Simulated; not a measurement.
The system is CaAlSiH.

```
Ca Si Al H
1.0
     4.14328    0.00000    0.00000
    -2.07164    3.58819    0.00000
     0.00000    0.00000    4.69823
Ca Si Al H
1 1 1 1
Direct
  0.00000 0.00000 0.99992
  0.33333 0.66667 0.56589
  0.66667 0.33333 0.45711
  0.66667 0.33333 0.08378
```

The cell comes from a database or a generator and needn't be the stable form of this composition.

Program: an electronic-structure code. Alike in all runs: task projected density of states; potentials or basis built-in PAW; no spin polarisation; cell as given; k mesh 4 × 4 × 3; smearing fermi-dirac 0.05 eV; the mesh is coarse, so values aren't converged. Hardware: 2 threads of Arm Neoverse V2, with other jobs on the host.

Order these runs on this cell by their wall time, lowest first.
A. level PBEsol; cutoff (eV) 420
B. level r2SCAN; cutoff (eV) 500
C. level PBE0; cutoff (eV) 420

A (1.7 s), B (4.2 s), C (10 s).

Caveats: all runs use coarse meshes; odd divisions of the mesh miss points on the zone boundary, where band edges often lie, so the gap on the mesh can be too wide; the density of states is complete only up to the lowest level of the last band computed.
